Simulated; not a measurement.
Band table of LaBi

```
CELL_PARAMETERS angstrom
0.00000 3.28250 3.28250
3.28250 0.00000 3.28250
3.28250 3.28250 0.00000
ATOMIC_POSITIONS crystal
La 0.00000 0.00000 0.00000
Bi 0.50000 0.50000 0.50000
```

Atom numbers follow the list: La1, Bi2.

The geometry is COD entry 9008657, unchecked; take it as a test cell. It differs from other determinations.

All numbers below come from DFT, PBE, all-electron LAPW, Dirac equation with spin-orbit coupling.

Numerical set-up: a Γ-centred 9×9×9 k mesh, Fermi–Dirac smearing of 0.03 eV, basis error target 0.25 meV/atom, no spin polarisation.

Path points, in fractions of the reciprocal vectors: Γ (0.000, 0.000, 0.000), X (0.500, 0.000, 0.500), U (0.625, 0.250, 0.625), K (0.375, 0.375, 0.750), L (0.500, 0.500, 0.500), W (0.500, 0.250, 0.750). Levels in eV from the Fermi level, one of each degenerate spinor pair; bands 47 to 77, counted from the lowest band of the run. The gap is zero.

```
# k(1/Å) point b47 b49 b51 b53 b55 b57 b59 b61 b63 b65 b67 b69 b71 b73 b75 b77
0.000 Γ -20.51 -20.51 -20.47 -18.33 -15.88 -15.88 -10.60 -1.33 0.42 0.42 0.94 0.94 1.07 1.47 1.77 1.77
0.191 - -20.51 -20.51 -20.47 -18.34 -15.90 -15.89 -10.48 -1.75 -0.30 0.16 0.71 1.20 1.31 1.58 1.76 1.77
0.383 - -20.52 -20.51 -20.47 -18.35 -15.96 -15.91 -10.23 -2.51 -0.87 -0.08 0.27 1.49 1.53 1.71 1.77 1.80
0.574 - -20.52 -20.51 -20.47 -18.38 -16.02 -15.94 -10.09 -2.79 -1.06 -0.15 -0.12 1.56 1.57 1.79 1.82 1.82
0.766 - -20.51 -20.50 -20.47 -18.41 -16.07 -15.97 -10.12 -2.49 -1.04 -0.40 -0.07 1.57 1.58 1.82 1.84 1.86
0.957 X -20.51 -20.49 -20.47 -18.42 -16.09 -15.98 -10.17 -2.25 -0.97 -0.50 -0.02 1.57 1.58 1.83 1.84 1.87
1.025 - -20.51 -20.49 -20.47 -18.42 -16.09 -15.98 -10.16 -2.26 -1.05 -0.49 0.00 1.57 1.58 1.83 1.84 1.87
1.092 - -20.51 -20.50 -20.47 -18.42 -16.09 -15.98 -10.12 -2.30 -1.23 -0.56 0.09 1.57 1.58 1.83 1.84 1.85
1.160 - -20.51 -20.50 -20.47 -18.42 -16.08 -15.98 -10.07 -2.39 -1.42 -0.71 0.26 1.57 1.57 1.82 1.84 1.84
1.228 - -20.52 -20.50 -20.47 -18.41 -16.08 -15.98 -10.01 -2.52 -1.59 -0.91 0.48 1.56 1.57 1.81 1.83 1.84
1.295 U -20.52 -20.50 -20.47 -18.40 -16.09 -15.97 -9.93 -2.70 -1.71 -1.10 0.73 1.55 1.56 1.80 1.82 1.84
1.413 - -20.52 -20.50 -20.47 -18.40 -16.09 -15.97 -9.89 -2.80 -1.74 -1.23 0.95 1.51 1.57 1.79 1.82 1.84
1.530 - -20.53 -20.50 -20.47 -18.40 -16.08 -15.97 -9.87 -2.87 -1.75 -1.34 1.21 1.41 1.58 1.79 1.82 1.84
1.647 - -20.53 -20.50 -20.47 -18.40 -16.08 -15.97 -9.87 -2.87 -1.75 -1.34 1.21 1.41 1.58 1.79 1.82 1.84
1.764 - -20.52 -20.50 -20.47 -18.40 -16.09 -15.97 -9.89 -2.80 -1.74 -1.23 0.95 1.51 1.57 1.79 1.82 1.84
1.882 K -20.52 -20.50 -20.47 -18.40 -16.09 -15.97 -9.93 -2.70 -1.71 -1.10 0.73 1.55 1.56 1.80 1.82 1.84
2.085 - -20.54 -20.51 -20.47 -18.38 -16.10 -15.93 -9.77 -3.20 -1.89 -1.38 1.39 1.48 1.52 1.76 1.82 1.85
2.288 - -20.54 -20.51 -20.47 -18.36 -16.07 -15.89 -9.83 -3.20 -1.82 -1.20 1.34 1.41 1.57 1.72 1.85 1.86
2.491 - -20.53 -20.51 -20.47 -18.35 -16.00 -15.88 -10.13 -2.61 -1.32 -0.72 1.15 1.23 1.53 1.68 1.82 1.83
2.694 - -20.52 -20.51 -20.47 -18.34 -15.92 -15.88 -10.46 -1.77 -0.37 -0.04 0.99 1.05 1.25 1.59 1.76 1.78
2.897 Γ -20.51 -20.51 -20.47 -18.33 -15.88 -15.88 -10.60 -1.33 0.42 0.42 0.94 0.94 1.07 1.47 1.77 1.77
3.062 - -20.51 -20.51 -20.47 -18.33 -15.91 -15.87 -10.51 -1.64 -0.16 0.05 0.97 1.06 1.14 1.57 1.76 1.78
3.228 - -20.52 -20.51 -20.47 -18.34 -15.97 -15.86 -10.25 -2.31 -1.03 -0.57 0.99 1.28 1.33 1.68 1.77 1.81
3.394 - -20.54 -20.51 -20.47 -18.35 -16.05 -15.85 -9.92 -3.04 -1.70 -1.10 1.12 1.46 1.50 1.75 1.82 1.86
3.560 - -20.55 -20.52 -20.47 -18.36 -16.11 -15.84 -9.64 -3.60 -2.10 -1.44 1.31 1.54 1.57 1.80 1.85 1.89
3.726 L -20.55 -20.52 -20.47 -18.36 -16.13 -15.84 -9.52 -3.80 -2.23 -1.56 1.40 1.56 1.58 1.82 1.86 1.91
3.861 - -20.55 -20.51 -20.47 -18.36 -16.13 -15.86 -9.56 -3.71 -2.18 -1.52 1.39 1.55 1.58 1.81 1.85 1.90
3.996 - -20.54 -20.51 -20.47 -18.38 -16.12 -15.89 -9.67 -3.45 -2.06 -1.44 1.36 1.49 1.57 1.80 1.83 1.87
4.132 - -20.53 -20.51 -20.47 -18.39 -16.10 -15.94 -9.79 -3.11 -1.89 -1.36 1.32 1.40 1.57 1.79 1.82 1.85
4.267 - -20.53 -20.50 -20.47 -18.40 -16.08 -15.99 -9.88 -2.82 -1.70 -1.37 1.30 1.35 1.58 1.80 1.81 1.84
4.402 W -20.52 -20.50 -20.47 -18.41 -16.06 -16.01 -9.92 -2.70 -1.51 -1.49 1.28 1.35 1.58 1.80 1.82 1.84
4.498 - -20.52 -20.50 -20.47 -18.41 -16.06 -16.01 -9.94 -2.64 -1.54 -1.37 1.06 1.46 1.58 1.81 1.82 1.84
4.594 - -20.52 -20.50 -20.47 -18.41 -16.07 -16.00 -10.01 -2.50 -1.48 -1.14 0.72 1.53 1.58 1.82 1.83 1.84
4.689 - -20.51 -20.50 -20.47 -18.42 -16.08 -15.99 -10.09 -2.36 -1.32 -0.82 0.35 1.56 1.58 1.82 1.84 1.85
4.785 - -20.51 -20.49 -20.47 -18.42 -16.09 -15.98 -10.15 -2.27 -1.11 -0.54 0.05 1.57 1.58 1.83 1.84 1.86
4.881 X -20.51 -20.49 -20.47 -18.42 -16.09 -15.98 -10.17 -2.25 -0.97 -0.50 -0.02 1.57 1.58 1.83 1.84 1.87
```

Timing: the run behind this (2 atoms in its input) took 3.6 min of wall time on one thread (processor not recorded). The program was a development build.
